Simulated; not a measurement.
Runs of the program on MnO2. It takes space group P-3m1 (No. 164, trigonal). Conventional cell: a = 2.857 Å, b = 2.857 Å, c = 4.601 Å, α = 90.00°, β = 90.00°, γ = 120.00°. Mn (site symmetry -3m) is surrounded by 6 O at 1.90 Å. O (site symmetry 3m) has 3 Mn at 1.90 Å as nearest neighbours. Measurements of this composition are mostly on another form, of space group No. 136.

```csv
level,gap on the mesh (eV),pressure (GPa),moment (μB),relaxed volume (Å³/atom)
RPBE+D3(BJ),(a),0.0,3.00,(b)
revPBE+D3(BJ),1.00,0.0,3.00,10.88
revPBE+D4,0.94,0.0,3.00,10.48
RPBE+D4,1.00,0.0,3.00,10.61
PBE,1.03,0.0,3.00,12.97
```

Alike in all rows: task relaxation of cell and atoms; potentials or basis built-in PAW; spin collinear, ferromagnetic start; cell relaxed; k mesh 11 × 11 × 6; cutoff (eV) 420; smearing fermi-dirac 0.05 eV.

**Question.** Fill in the values left out.

**Answer.** (a) 1.01; (b) 10.84.

Caveats: odd divisions of the mesh miss points on the zone boundary, where band edges often lie, so the gap on the mesh can be too wide; the plane-wave basis is chosen anew once the cell has moved, so the energies of steps on either side of that aren't comparable; a cell with one magnetic atom can't hold antiferromagnetic order, which such compounds often take; the PAW data sets come from PBE, with cores solved anew for the run's functional, which leaves a small shift of forces and pressure (some runs); the volume moved by over 15 % (some runs).

A k mesh can miss the band edges.

Wall time of the runs with 3 atoms in the input: revPBE+D3(BJ) cell relaxation, 31 s; RPBE+D3(BJ) cell relaxation, 33 s; RPBE+D4 cell relaxation, 44 s; revPBE+D4 cell relaxation, 46 s; PBE cell relaxation, 2.5 min. They ran on one thread of Intel Xeon at 2.3 GHz. Each time covers all that its run computed. The hosts were shared, and the program was a development build.
